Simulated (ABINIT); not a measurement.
Runs of ABINIT 10.8.3 (patched build) on CeO. It takes space group Fm-3m (No. 225, cubic). The conventional cell has a = 4.966 Å, b = 4.966 Å, c = 4.966 Å, α = 90.00°, β = 90.00°, γ = 90.00°. Ce (site symmetry m-3m) is surrounded by 6 O at 2.48 Å. O (site symmetry m-3m) has 6 Ce at 2.48 Å as nearest neighbours. The cell comes from a database or a generator and needn't be the stable form of this composition.

| task | level | U | cell | k mesh | cutoff (eV) | double counting (usepawu) | cell freedom (optcell) | optimiser (ionmov) | cutoff smearing ecutsm (Ha) | force stop (Ha/bohr) | mesh quality | gap on the mesh (eV) | pressure (GPa) | moment (μB) | relaxed volume (Å³/atom) |
| --- | --- | --- | --- | --- | --- | --- | --- | --- | --- | --- | --- | --- | --- | --- | --- |
| relaxation of cell and atoms | PBEsol+U | Ce f U = 5 eV, J = 0.9 eV | relaxed | 7 × 7 × 7 | 718 | 1 | 2 | 2 | 0.5 | 2e-05 | not flagged | none | 0.0 | 0.00 | (a) |
| single point | PBEsol+U | Ce f U = 5 eV, J = 0.9 eV | cell relaxed | 7 × 7 × 7 | 718 | 1 | - | - | - | - | not flagged | none | -0.3 | 0.00 | - |
| relaxation of cell and atoms | revPBE | - | relaxed | 7 × 7 × 7 | 626 | - | 2 | 2 | 0.5 | 2e-05 | not flagged | none | 0.0 | 0.00 | 15.97 |
| Hund's J by linear response | revPBE+U | Ce f U = 0 eV | cell relaxed at zero pressure by an earlier run | 4 × 4 × 4 | 626 | 1 | - | - | 0.5 | - | coarse | none | -0.3 | 0.00 | - |

Alike in all rows: potentials or basis JTH PAW PBE v2.0; spin collinear, ferromagnetic start; smearing fermi-dirac 0.05 eV.

Task: Fill in the values left out.

Result: (a) 14.99.

Caveats: some runs use coarse meshes; the magnetic or orbital state may not be the lowest; the PAW data sets were made with another functional, which shifts forces and pressure a little; spin-orbit coupling is left out, which moves the levels of the heavy elements; Libxc's GGAs can fail where the two spin gradients oppose each other (some runs); small starting moments can end in a higher magnetic state in this program (some runs); without U or exact exchange the f levels are misplaced, which can close gaps and shift moments and volumes (some runs); the shifted atom has its images in every cell, so this scalar value isn't converged in cell size and belongs to these projectors alone (some runs).

A k mesh can miss the band edges, and the runs leave out spin-orbit coupling on Ce.

A gap of «none» marks a metal or a gap under the smearing width.

Time and hardware: 4 timed runs behind this (inputs of 2 atoms) took 2.7 to 8.6 min of wall time each, on one thread of Arm Neoverse V1. For example: PBEsol+U single point, 2.7 min; revPBE cell relaxation, 5 min; PBEsol+U cell relaxation, 8.6 min. Launch command of the longest: `abinit run.abi > log 2>&1`. Each time covers all that its run computed. The hosts were shared with other jobs, which can slow a run.
